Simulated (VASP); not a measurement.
Set up this calculation in VASP 6.6.1, as the native input.

- Task: single point
- Functional: PBE
- Potentials or basis: VASP PAW PBE potentials, release 64 (In_d, As)
- Cutoff: 520 eV
- k mesh: 7 × 7 × 4
- Occupations: gaussian, width 0.011 eV
- Spin: no spin polarisation
- Further INCAR settings: ALGO = Fast; EDIFF = 1e-06

The structure of InAs lies in POSCAR:

```
InAs
1.0
    4.3113997005      0.0000000000      0.0000000000
   -2.1556998503      3.7337816665      0.0000000000
    0.0000000000      0.0000000000      7.0887855800
In As
2 2
Direct
    0.3333333333      0.6666666667      0.0005881400
    0.6666666667      0.3333333333      0.5005881400
    0.3333333333      0.6666666667      0.3749118600
    0.6666666667      0.3333333333      0.8749118600
```

Measurements of this composition are mostly on another form, of space group No. 216.

The input as run:

INCAR

```
PREC = Accurate
ENCUT = 520
EDIFF = 1E-6
ISMEAR = 0
SIGMA = 0.011
LREAL = False
LASPH = True
NELM = 60
ALGO = Fast
ISIF = 2
LWAVE = False
LCHARG = True
GGA = PE
LELF = True
LVHAR = True
```

KPOINTS

```
regular mesh
0
Gamma
  7 7 4
```

Potentials or basis: VASP PAW PBE potentials, release 64 (In_d, As).

Command:

```console
$ cat potpaw_PBE.64/In_d/POTCAR potpaw_PBE.64/As/POTCAR > POTCAR
$ mpirun -np 1 vasp_std > vasp.out
```

It gave:

The pressure is 2.0 GPa and the largest force is 0.010 eV/Å. The band gap on the k mesh is none (metal or under the smearing width).

Caveat: this crystal is a semiconductor, whose small gap the functional closes, so the metal is an error of the method.

Wall time 55 s on 1 thread of Intel(R) Xeon(R) Platinum 8488C (Sapphire Rapids), on a shared host, peak memory 0.24 GiB.
